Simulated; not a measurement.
How far is PAW off for GdBPd3?

```
Gd B Pd
1.0
     4.14600    0.00000    0.00000
     0.00000    4.14600    0.00000
     0.00000    0.00000    4.14600
Gd B Pd
1 1 3
Direct
  0.00000 0.00000 0.00000
  0.50000 0.50000 0.50000
  0.00000 0.50000 0.50000
  0.50000 0.00000 0.50000
  0.50000 0.50000 0.00000
```

Atom numbers follow the list: Gd1, B2, Pd3, Pd4, Pd5.

The cell comes from COD entry 1511166, which wasn't checked; take it as a given geometry.

Semilocal functionals without a Hubbard term describe localised f shells poorly; where the shell is localised, the real material differs.

Other magnetic orders may lie lower; this is the state that the run reached.

No spin–orbit coupling, which matters for the heavy atoms here.

Methods: DFT, PBE, PAW with the program's default frozen-core files, scalar-relativistic; DFT, PBE, all-electron PAW with datasets made for the crystal, scalar-relativistic; DFT, PBE, all-electron LAPW, scalar-relativistic.

For PAW: a Γ-centred 8×8×8 k mesh, Fermi–Dirac smearing of 0.03 eV, cutoff 420 eV, spin-polarised from start moments Gd1 7 μB. The crystal-made all-electron datasets (AE datasets) take a cutoff of 340 eV at this cell. LAPW targets a basis error of 1 meV/atom. The runs share mesh, smearing and spin set-up. Plane-wave (PAW) pressures include the program's estimate of the Pulay term.

Stress and pressure are positive in compression.

Levels count from the Fermi level.

```
                              quantity     PAW  AE datasets    LAPW
                        pressure (GPa)   25.62        25.63   25.63
               moment of the cell (μB)   7.098        7.098   7.097
highest filled spin-up level at R (eV)  -2.077       -2.077  -2.077
  lowest empty spin-up level at R (eV)   0.259        0.261   0.261
highest filled spin-up level at Γ (eV)  -1.760       -1.760  -1.760
  lowest empty spin-up level at Γ (eV)   1.915        1.914   1.915
highest filled spin-up level at M (eV)  -0.327       -0.328  -0.328
  lowest empty spin-up level at M (eV)   1.630        1.631   1.631
```

PAW's pressure differs from the LAPW value by about 0.01 GPa or less.

Cost: 3 timed runs behind this (inputs of 5 atoms) took 24 to 63 s of wall time each, on 2 threads (processor not recorded). The program was a development build.
